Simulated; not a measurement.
A run of the program:

input.yaml

```yaml
crystal:
  lattice:
    - [4.25, -1.584, 0.0]
    - [4.25, 1.584, 0.0]
    - [-3.6613405039, 0.0, 6.5065921737]
  atoms:
    - { symbol: W, position: [0.156078, 0.154105, 0.710368] }
    - { symbol: W, position: [0.832973, 0.845231, 0.292038] }
    - { symbol: P, position: [0.418875, 0.376329, 0.607368] }
    - { symbol: P, position: [0.601251, 0.59774, 0.402428] }
    - { symbol: P, position: [0.873427, 0.855964, 0.971974] }
    - { symbol: P, position: [0.140078, 0.144892, 0.022176] }
kpoints:
  mp_grid: { grid: [9, 9, 4] }
scf:
  occupations: { method: fermi_dirac, width: 0.05 }
hamiltonian:
  xc: pbesol
  pseudopotentials: { kind: all_electron, lapw: { basis_error: 0.001 } }
output:
  forces: true
  stress: true
  eigenvalues: true
  populations: true
```

Potentials or basis: all-electron LAPW, scalar-relativistic.

Launch:

```sh
$ dft run input.yaml --threads 4 --pin off --max-ram 12288MiB --backend cpu --events-out ev --progress --plain --runs-dir out
```

Hardware: 4 threads of Intel(R) Xeon(R) Processor @ 2.50GHz (Skylake/Cascade Lake), on a shared host.

Problem. How long does it take, and how much memory?

Solution. It took 5.7 min on 4 threads of Intel(R) Xeon(R) Processor @ 2.50GHz (Skylake/Cascade Lake) (shared host), peak memory 2.1 GiB. Counts: scf iterations 13, plane waves 1037, k points 163, bands 84.
